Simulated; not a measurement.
MgTeH12O9: field gradients at two levels of theory

Cell: a Materials Project structure (computed, not necessarily an observed phase).

Space group R3:H (No. 146); a = 9.0475, c = 9.0344 Å, γ = 120.00°.

```csv
site,Wyckoff,site symmetry,x,y,z
Mg,3a,3.,0.0000,0.0000,0.9935
Te,3a,3.,0.0000,0.0000,0.4617
H3,9b,1,0.6432,0.7161,0.5425
H6,9b,1,0.1851,0.0220,0.7420
H9,9b,1,0.3735,0.2363,0.4991
H12,9b,1,0.4767,0.4430,0.4858
O15,9b,1,0.5180,0.6581,0.5169
O18,9b,1,0.4788,0.3379,0.4583
O21,9b,1,0.2052,0.0585,0.5643
```

One atom of each set is listed; the run and its k-mesh use a cell of 23 atoms with edges of 6.03, 6.03, 6.03 Å.

First run. All values are calculated (DFT, PBE, plane waves and PAW, scalar-relativistic, 420 eV cutoff, Γ-centred 4×4×4 k-points, Fermi–Dirac smearing 0.02 eV), not measured.

```tsv
site	V_zz (10²¹ V/m²)	η
Mg	-0.13	0.00
Te	-41.4	0.00
H3	2.63	0.13
H6	2.42	0.15
H9	2.67	0.15
H12	3.19	0.13
O15	-11.04	0.77
O18	-13.47	0.72
O21	10.16	0.10
```

Second run. The same atoms and settings, except that the functional is r2SCAN and the cutoff is 500 eV.

(1) Given the first result, estimate the second.

## Answers

(1) 

```
site    V_zz     η  change of V_zz
  Mg   -0.12  0.00           +0.01
  Te   -43.2  0.00           -1.84
  H3    2.53  0.14           -0.10
  H6    2.33  0.16           -0.09
  H9    2.57  0.15           -0.10
 H12    3.09  0.14           -0.10
 O15  -11.41  0.77           -0.37
 O18  -13.78  0.73           -0.31
 O21   10.57  0.09           +0.41
```

The largest change of V_zz is on Te, from -41.4 to -43.2. In per cent, |V_zz| changes by +4 on Te, -4 to -3 on H, +2 to +4 on O (all sites that start above 0.5).

Without spin–orbit coupling the gradients at and beside Te can be off by some per cent, at some sites by more. The lattice is static: at room temperature water may turn and average the couplings of its hydrogen.
For the second run: The largest force is 0.9 eV/Å, so the atoms aren't at the calculated equilibrium and relaxing them would move these values.

Cost: of two timed runs behind this (inputs of 23 atoms), the shorter took 32 s of wall time and the longer 66 s, on one thread of Arm Neoverse V2. Launch command: `dft run input.yaml --threads 1 --pin off --max-ram 2560MiB --backend cpu --events-out ev --progress --plain --runs-dir out`. The hosts were shared, and the program was a development build.
